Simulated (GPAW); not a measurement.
Set up this calculation in GPAW 26.7.0, as an ASE script.

```
Task                : relaxation of cell and atoms
Functional          : PBEsol
Potentials or basis : PAW data sets generated in the run's folder for this functional
Cutoff              : 600 eV
Basis               : pw
k mesh              : 8 × 8 × 8
Occupations         : fermi-dirac, width 0.05 eV
Spin                : no spin polarisation
Target pressure     : 30 GPa
Maxiter             : 150
Optimizer           : BFGS
Fmax                : 0.02 eV/Å
Max steps           : 60
Target pressure     : 30 GPa
Convergence         : density=1e-05 forces=0.0001
```

Sn:

```
Sn
1.0
    -1.72654    1.77555    2.33834
     1.72654   -1.77555    2.33834
     1.72654    1.77555   -2.33834
Sn
1
Direct
  0.00000 0.00000 0.00000
```

This isn't the form of Sn at room conditions, which is tetragonal (white tin).

The input as run:

run.py

```python
from ase import Atoms
from ase.filters import FrechetCellFilter
from ase.io import write
from ase.optimize import BFGS
from ase.units import GPa
from gpaw import GPAW, PW, setup_paths

setup_paths.insert(0, '.')

atoms = Atoms(['Sn'],
              cell=[[-1.726539, 1.775547, 2.338342],
                    [1.726539, -1.775547, 2.338342],
                    [1.726539, 1.775547, -2.338342]],
              scaled_positions=[[0.0, 0.0, 0.0]],
              pbc=True)

calc = GPAW(mode=PW(600),
            xc='PBEsol',
            kpts={'size': (8, 8, 8), 'gamma': True},
            occupations={'name': 'fermi-dirac', 'width': 0.05},
            nbands=14,
            convergence={'density': 1e-05, 'forces': 0.0001},
            maxiter=150,
            txt='gpaw.txt')
atoms.calc = calc
opt = BFGS(FrechetCellFilter(atoms, scalar_pressure=30 * GPa), trajectory='relax.traj', logfile='-')
done = opt.run(fmax=0.02, steps=60)
calc.write('gs.gpw')
write('result.traj', atoms)
print('Converged:', done)
print('Cell:', atoms.cell.cellpar().round(4))
print('Volume:', round(atoms.get_volume(), 4))
print(atoms.get_scaled_positions().round(5))
```

Potentials or basis: PAW data sets generated in the run's folder for this functional, pw.

Run with:

```sh
$ gpaw-setup -f PBEsol Sn
$ OMP_NUM_THREADS=1 python run.py
```

It gave:

* Relaxed volume: 19.77 Å³/atom
* Relaxed cell: a = 2.957 Å, b = 2.957 Å, c = 2.957 Å, α = 112.51°, β = 112.04°, γ = 104.00°
* Space group after relaxing (to 0.05 Å): I4/mmm (No. 139)
* Energy change on relaxing (the enthalpy is what falls): +414.5 meV/atom
* Ionic steps: 22
* Pressure after relaxing: 30.0 GPa
* Band gap on the k mesh: none (metal or under the smearing width)

Caveat: the real-space grid changes only in steps as the cell moves; the volume moved by over 15 % at a fixed basis, so the end points are rough.

Wall time 3.2 min on 1 thread of Intel(R) Xeon(R) 6975P-C (Granite Rapids), with other jobs on the host, peak memory 0.24 GiB.
